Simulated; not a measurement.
Compressing Zr3Si2: a fit and a missing row

Zr3Si2, P4/mbm, a = 7.121 Å, c = 3.695 Å. The structure is a Materials Project entry; whether it is the stable form wasn't checked. The program: PBE, PAW, 420 eV, Γ-centred 6×6×10 mesh on 10 atoms, Gaussian smearing 0.10 eV; no spin polarisation. Shape and atoms are relaxed at each volume; pressure is positive in compression.

```
V (Å³/atom) P (GPa)
     16.490        ?
     17.052    14.98
     17.614     9.22
     18.176     4.26
     18.739     0.00
     19.301    -3.66
     19.863    -6.83
     20.612   -10.39
```

Question: Take V0 = 18.739 Å³/atom, fit the third-order Birch–Murnaghan form to the other rows, and predict the missing pressure.

Answer: With the Eulerian strain f = ½[(V0/V)^(2/3) − 1] and y = P/[3f(1 + 2f)^(5/2)], the form is the line y = B0 + 1.5 B0 (B0′ − 4) f. Rows (f, y): 0.03246, 131.4; 0.02107, 131.6; 0.01027, 131.4; -0.00975, 131.4; -0.01905, 131.7; -0.03077, 131.9. Means f = 0.0007050, y = 131.57; Σ(Δf)² = 0.003005, ΣΔfΔy = -0.01759; the slope is their ratio. y = 131.6 − 5.854 f GPa, so B0 = 131.6 GPa and B0′ = 4 + 2 × (-5.854)/(3 × 131.6) = 3.97. At V = 16.490, f = 0.04449, y = 131.34 and P = 21.69 GPa. The run gave 21.69 GPa, the same to the digits shown.

Wall-clock times with 10 atoms in the input, where recorded: PBE fixed-volume relaxation (7 runs), 91 s to 2.1 min each; PBE cell relaxation, 2.2 min. They ran on 2 threads of Arm Neoverse V1. The times give a sense of scale, and aren't a controlled comparison. The hosts were shared, so the times are rough. The program was a development build.
